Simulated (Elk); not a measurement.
Turning relativity up and down in LaMg$_{3}$

```xyz
4
Lattice="0.0000 3.7465 3.7465 3.7465 0.0000 3.7465 3.7465 3.7465 0.0000" Properties=species:S:1:pos:R:3 pbc="T T T"
La    0.0000    0.0000    0.0000
Mg    3.7465    3.7465    3.7465
Mg    1.8733    1.8733    1.8733
Mg    5.6197    5.6197    5.6197
```

The cell is entry 1522791 of the Crystallography Open Database, unrelaxed.

All numbers are PBEsol results (scalar-relativistic) from Elk 11.2.3 (with local patches), with a Γ-centred 6×6×6 k mesh, Fermi–Dirac smearing of 0.054 eV, R·Kmax = 7.5, lmax = 8, sphere radii La 3.08, Mg 2.42 bohr, no spin polarisation. Methods: all-electron APW+lo with Dirac cores.

Spin–orbit coupling is left out of the bands (the Dirac cores keep it), which matters for the heavy atoms. Elk's basis wasn't converged run by run.

The speed of light is multiplied by the factor in the first column at a fixed cell: 100 is the non-relativistic limit, and factors under 1 make relativity stronger than in nature. Core levels are depths below the Fermi level (valence top where gapped); d and s states are counted within 12 eV under the Fermi level.

| c/c0 | N(EF), interpolated DOS (states/eV/atom) | La 4s (eV) | La 4p splitting (eV) | centre of filled d (eV) | filled s in the sphere (e) | sphere electrons − Z, La |
| --- | --- | --- | --- | --- | --- | --- |
| 0.75 | 0.63 | 280.1 | 33.85 | -1.39 | 0.19 | -1.842 |
| 1 | 0.66 | 259.5 | 17.15 | -1.38 | 0.15 | -1.797 |
| 1.15 | 0.68 | 253.5 | 12.58 | ? | 0.14 | -1.778 |
| 3 | 0.89 | 238.5 | 1.71 | -1.34 | 0.11 | -1.708 |
| 100 | 1.11 | 236.1 | 0.00 | ? | 0.11 | -1.694 |

Q: Give the missing entry: row "1.15", column "centre of filled d (eV)".

A: -1.37.

Q: Give the missing entry: row "100", column "centre of filled d (eV)".

A: -1.33.

Q: How does the La 4p splitting scale with c?

A: From c/c0 = 0.75 to 3 it falls from 33.85 to 1.71 eV, a power of c^-2.15. First-order theory gives c^−2; the excess comes from higher orders in (Z/c)², which pull the p1/2 state in.

Timing: 5 timed runs behind this (inputs of 4 atoms) took 54 to 91 s of wall time each (median 66 s), on one thread of Intel Xeon Platinum 8259CL (Skylake/Cascade Lake). Launch command: `OMP_NUM_THREADS=1 elk`. The hosts were shared with other jobs.
